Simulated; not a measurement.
Cell and atoms are relaxed with the symmetry kept. Start:

```cif
data_structure
_symmetry_space_group_name_H-M 'P-62m'
_symmetry_Int_Tables_number 189
_cell_length_a 7.7435
_cell_length_b 7.7435
_cell_length_c 3.8513
_cell_angle_alpha 90.000
_cell_angle_beta 90.000
_cell_angle_gamma 120.000
_cell_volume 199.99
loop_
_atom_site_label
_atom_site_type_symbol
_atom_site_symmetry_multiplicity
_atom_site_Wyckoff_symbol
_atom_site_fract_x
_atom_site_fract_y
_atom_site_fract_z
_atom_site_occupancy
Sc1 Sc 3 g 0.23754 0.00000 0.50000 1
Sc2 Sc 3 f 0.61307 0.00000 0.00000 1
Te1 Te 2 d 0.33333 0.66667 0.50000 1
Ru1 Ru 1 a 0.00000 0.00000 0.00000 1
```

Method: DFT PBE, scalar-relativistic, plane waves, PAW.

Plane waves to 420 eV, a k mesh through Γ of 6×6×10 on the computed 9-atom cell and Gaussian smearing (0.10 eV); no spin polarisation.

What does it relax to?

The volume increases by 0.02 Å³/atom to 22.24 Å³/atom, and the energy falls by 0.4 meV/atom. Final structure:
```
Sc Te Ru
1.0
     7.76658    0.00000    0.00000
    -3.88329    6.72605    0.00000
     0.00000    0.00000    3.83243
Sc Te Ru
6 2 1
Direct
  0.23881 0.00000 0.50000
  0.00000 0.23881 0.50000
  0.76119 0.76119 0.50000
  0.61286 0.00000 0.00000
  0.00000 0.61286 0.00000
  0.38714 0.38714 0.00000
  0.33333 0.66667 0.50000
  0.66667 0.33333 0.50000
  0.00000 0.00000 0.00000
```

Course of the relaxation (steps run on the plane waves of an earlier cell, and the basis is chosen afresh near the end, so energy and pressure can step there; trial steps that raised the energy were taken back; energies are free energies):

```json
{"step": "1", "E − E_final (meV/atom)": "0.4", "largest force component (eV/Å)": "0.092", "P (GPa)": "0.22", "V (Å³/atom)": "22.22"}
{"step": "2", "E − E_final (meV/atom)": "0.4", "largest force component (eV/Å)": "0.133", "P (GPa)": "-0.26", "V (Å³/atom)": "22.27"}
{"step": "3", "E − E_final (meV/atom)": "0.0", "largest force component (eV/Å)": "0.006", "P (GPa)": "-0.01", "V (Å³/atom)": "22.25"}
{"step": "4", "E − E_final (meV/atom)": "0.0", "largest force component (eV/Å)": "0.004", "P (GPa)": "-0.01", "V (Å³/atom)": "22.24"}
{"step": "5", "E − E_final (meV/atom)": "0.0", "largest force component (eV/Å)": "0.004", "P (GPa)": "-0.01", "V (Å³/atom)": "22.24"}
```

Cost: 1 run of about 5.5 core-minutes, on Arm Neoverse V2 (shared hosts).